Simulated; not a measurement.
**Debugging a calculation of TiAl$_{2}$**

The input below was meant for crystalline TiAl$_{2}$, with PBEsol, plane waves and PAW.

```yaml
crystal:
  lattice:
    - [1.97955, -6.0472, 0.0]
    - [1.97955, 6.0472, 0.0]
    - [0.0, 0.0, 4.0315]
  atoms:
    - { symbol: Ti, position: [0.649, 0.351, 0.0] }
    - { symbol: Ti, position: [0.351, 0.649, 0.0] }
    - { symbol: Al, position: [0.0, 0.0, 0.0] }
    - { symbol: Al, position: [0.824, 0.176, 0.5] }
    - { symbol: Al, position: [0.176, 0.824, 0.5] }
    - { symbol: Al, position: [0.5, 0.5, 0.5] }
basis:
  ecutwfc: 420
kpoints:
  mp_grid: { grid: [1, 1, 1] }
hamiltonian:
  xc: pbesol
scf:
  occupations: { method: gaussian, width: 0.1 }
output:
  forces: true
  stress: true
  eigenvalues: true
```

Command:

```bash
dft run input.yaml --threads 1 --pin off --max-ram 2560MiB --backend cpu --events-out ev --progress --plain --runs-dir out
```

The program printed (HF is the Harris–Foulkes energy, dr2 the density residual in eV):

```text
Pseudopotential: Ti, paw, valence charge 12, recommended cutoff 420 eV (normal)
Pseudopotential: Al, paw, valence charge 3, recommended cutoff 420 eV (normal)
Crystal: 6 atoms, lattice volume = 96.520 Å³
Basis set: ecut = 420 eV, 1899 PW (Γ), exchange–correlation on 90×90×54 points (8 copies of the dense FFT grid, shifted against one another)
Bands: 24, of which v1, the nominal top of the filled ones, is band 18 counted from 1 (17 counted from 0)
Symmetry: 8 space group operations
Space group: Cmmm (ITA 65), of the structure as read, at distance tolerance 4.6e-5 Å
k-points: 1
PAW frozen core: Ti, regenerated for the run's functional, and the local potential with it (the file was generated under x = pbe(κ = 0.804, μ = 0.2195), c = pbe(β = 0.0667))
PAW frozen core: Al, regenerated for the run's functional, and the local potential with it (the file was generated under x = pbe(κ = 0.804, μ = 0.2195), c = pbe(β = 0.0667))
Initial density: superposition of atomic densities, corrected by the library's trained network
SCF iter   1: HF=-7043.121839 eV  Δρ=4.04e-2  dr2=1.21e0
SCF iter   2: HF=-7042.981169 eV  Δρ=2.21e-2  dr2=3.49e-1
SCF iter   3: HF=-7042.924859 eV  Δρ=3.05e-3  dr2=1.05e-2
SCF iter   4: HF=-7042.923697 eV  Δρ=7.92e-4  dr2=5.97e-4
automatic band count: iteration 4 solves 23 bands in place of 24: the levels show a gap, and the empty bands left out lie too high to hold charge; the band table lists the bands solved (type scf.n_extra_bands for more)
SCF iter   5: HF=-7042.923607 eV  Δρ=1.76e-4  dr2=3.37e-5
SCF iter   6: HF=-7042.923688 eV  Δρ=3.26e-5  dr2=9.08e-7
SCF iter   7: F=-7042.923687 eV  HF=-7042.923687 eV  Δρ=7.56e-6  dr2=4.65e-8
SCF 1 converged in 7 iterations: F = -7042.923687 eV  dr2 = 4.65e-8
SCF converged after 7 iterations
Free energy (F): -7042.923687 eV
E sigma→0 (E₀):  -7042.923687 eV
Fermi energy:    10.129492 eV
--- Forces (eV/Å), atoms counted from 1 ---
  atom   1  Ti    -0.00000000     2.17643558     0.00000000
  atom   2  Ti    -0.00000000    -2.17643558     0.00000000
  atom   3  Al     0.00000000     0.00000000     0.00000000
  atom   4  Al    -0.00000000     1.67295983     0.00000000
  atom   5  Al    -0.00000000    -1.67295983     0.00000000
  atom   6  Al    -0.00000000     0.00000000     0.00000000
--- Stress (GPa, compression-positive) ---
       17.356974       0.000000      -0.000000
        0.000000     -27.025668       0.000000
       -0.000000       0.000000       4.359402
  P = ⅓ Tr σ = -1.7698 GPa (-17.698 kbar)
```

Task: Which fault does the input hold?
A. An atom left out of the cell, with fixed occupations
B. Fixed occupations on a metal
C. A total moment locked at a wrong value
D. One k-point for a metal
E. A key that the program doesn't know

Result: D. One point can't sample a Fermi surface. The cure is a converged mesh.

The change to the input:

```diff
 kpoints:
-  mp_grid: { grid: [1, 1, 1] }
+  mp_grid: { grid: [10, 10, 10] }
```

With the mended input the run converges and gives a largest force of 0.859 eV/Å, a pressure of -2.81 GPa. The faulty run's energy lay 925 meV per atom higher.

The mended run took 14 s on 1 thread of Intel(R) Xeon(R) 6975P-C (Granite Rapids), on a shared host, peak memory 0.65 GiB.